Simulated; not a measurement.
Structure: a 5-atom cell of BaMg₂As₂ (P-3m1) from a materials database, at its r2SCAN minimum. It is trigonal, P-3m1 (No. 164); a = 4.486 Å, c = 7.756 Å in the conventional setting, 27.03 Å³ an atom. Ba is surrounded by 6 As at 3.35 Å; Mg is surrounded by 4 As at 2.70–2.71 Å; As is surrounded by 4 Mg at 2.70–2.71 Å and 3 Ba at 3.35 Å.

```yaml
crystal:
  lattice:
    - [4.48583, 0.00000, 0.00000]
    - [-2.24292, 3.88485, 0.00000]
    - [0.00000, 0.00000, 7.75627]
  atoms:
    - { symbol: Ba, position: [0.00000, 0.00000, 0.00000] }
    - { symbol: Mg, position: [0.66667, 0.33333, 0.37741] }
    - { symbol: Mg, position: [0.33333, 0.66667, 0.62259] }
    - { symbol: As, position: [0.66667, 0.33333, 0.72571] }
    - { symbol: As, position: [0.33333, 0.66667, 0.27429] }
```

5 runs of a plane-wave code on this cell differ in the functional (and in the settings that go with it). Levels are in eV from each run's valence top; v1 is the last filled band, c1 the first empty one.

Run A, mean stress 0.0 GPa (compression positive):
```
point     v2     v1    c1    c2
    Γ   0.00   0.00  2.03  2.76
    M  -1.20  -0.91  1.44  3.92
    K  -1.08  -1.08  3.77  3.78
```

Run B, mean stress -2.5 GPa (compression positive):
```
point     v2     v1    c1    c2
    Γ   0.00   0.00  1.27  2.08
    M  -1.18  -0.93  1.02  3.34
    K  -1.09  -1.08  3.26  3.30
```

Run C, mean stress -0.4 GPa (compression positive):
```
point     v2     v1    c1    c2
    Γ   0.00   0.00  3.12  3.89
    M  -1.35  -1.03  2.53  5.17
    K  -1.24  -1.24  4.93  5.09
```

Run D, mean stress -0.1 GPa (compression positive):
```
point     v2     v1    c1    c2
    Γ   0.00   0.00  2.77  3.54
    M  -1.34  -1.03  2.30  4.85
    K  -1.25  -1.25  4.66  4.82
```

Run E, mean stress -0.1 GPa (compression positive):
```
point     v2     v1    c1    c2
    Γ   0.00   0.00  2.16  2.90
    M  -1.30  -0.99  1.67  4.18
    K  -1.20  -1.20  4.00  4.14
```

Task: Match the runs to LDA, r2SCAN, HSE06, PBE0, r2SCAN0.

Result: A is r2SCAN, B is LDA, C is r2SCAN0, D is PBE0, E is HSE06. In order of the gap: LDA 1.02, r2SCAN 1.44, HSE06 1.67, PBE0 2.30, r2SCAN0 2.53 eV.

Spin-unpolarised throughout; all numbers are computed.

Spin-orbit coupling is left out.

The stress of a hybrid is loosely converged in these runs.

The meshes of the hybrids are coarse, so their gaps aren't converged to the digits shown.

Cost: 8 timed runs behind this (inputs of 5 atoms) took 1.7 to 81 s of wall time each (median 11 s), on 4 threads of Intel Xeon Platinum 8488C (Sapphire Rapids). Among them: LDA single point, 1.7 s; PBE band structure, 3.1 s; r2SCAN relaxation, 11 s; PBE relaxation, 12 s; HSE06 single point, 60 s; r2SCAN0 single point, 81 s. Launch command: `dft run input.yaml --threads 4 --pin off --max-ram 5529MiB --backend cpu --events-out ev --progress --plain --runs-dir out`. The times give a sense of scale, and aren't a controlled comparison. The hosts were shared with other jobs. The program was a development build.
